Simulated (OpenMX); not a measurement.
# As2Se3 under changes of volume

One of the cells (25.488 Å³/atom); the others are scaled copies at fixed shape and fractional positions:

```
Se As
1.0
     7.05724   -1.86859    0.00000
     7.05724    1.86859    0.00000
    -0.60022    0.00000    9.66398
Se As
6 4
Cartesian
  5.1292 0.0000 0.2918
  8.3850 0.0000 9.3722
  10.6820 0.0000 3.1904
  2.8323 0.0000 6.4735
  0.3713 0.0000 2.8326
  13.1429 0.0000 6.8314
  2.8355 0.0000 1.3276
  10.6788 0.0000 8.3364
  8.4758 0.0000 4.1545
  5.0385 0.0000 5.5095
```

The cell comes from a database or a generator and needn't be the stable form of this composition.

```yaml
Program: OpenMX 3.8.5
Functional: LDA
Potentials_or_basis: OpenMX 2013 LDA set, Se7.0-s3p2d2, As7.0-s3p2d2, fixed grid of 49 × 49 × 128 points
k_mesh: 7 × 7 × 3
Occupations: fermi-dirac, width 0.05 eV
Spin: no spin polarisation
```

```csv
volume (Å³/atom),energy over the lowest point (meV/atom),gap on the mesh (eV),largest force (eV/Å)
23.959,9.03,0.42,1.499
24.468,?,?,?
24.978,0.00,0.43,0.982
25.488,1.97,0.44,0.823
25.998,7.61,0.44,0.507
26.507,16.61,0.45,0.405
27.017,28.67,0.45,0.291
```

What does the run at 24.468 Å³/atom give?

Energy over the lowest point 2.20 meV/atom; gap on the mesh 0.42 eV; largest force 1.138 eV/Å.

Worked out: A Birch-Murnaghan fit of order 3 (a polynomial in V^(-2/3)) to the other rows has its minimum at 24.99 Å³/atom with B0 = V·E''(V) = 64 GPa and B' = 4.2 at fixed shape and positions, which overstates the stiffness. It gives 2.23 meV/atom at 24.468 Å³/atom, against the run's 2.20. A straight line through the other rows of the gap, of slope 0.264 eV per unit of ln V, gives 0.43 eV, against the run's 0.42.

Energies are extrapolated to zero smearing.

Caveats: the basis has few d functions beyond the semicore shells, which can make volumes several per cent too large; an odd mesh through Γ misses points on the zone boundary, where band edges often lie; the basis of atomic orbitals isn't converged, which shifts pressures, moduli and gaps; forces of over 1 eV/Å show positions far from the minimum, so gaps and moduli don't describe the material at rest (some runs). Spin-orbit coupling on As, Se is left out.

Time and hardware: 7 timed runs behind this (LDA single point; inputs of 10 atoms) took 6.7 to 7.3 min of wall time each (median 7.1 min), on one thread of Arm Neoverse V1. Launch command: `openmx As2Se3.dat -nt 1 > As2Se3.std`. The hosts were shared with other jobs.
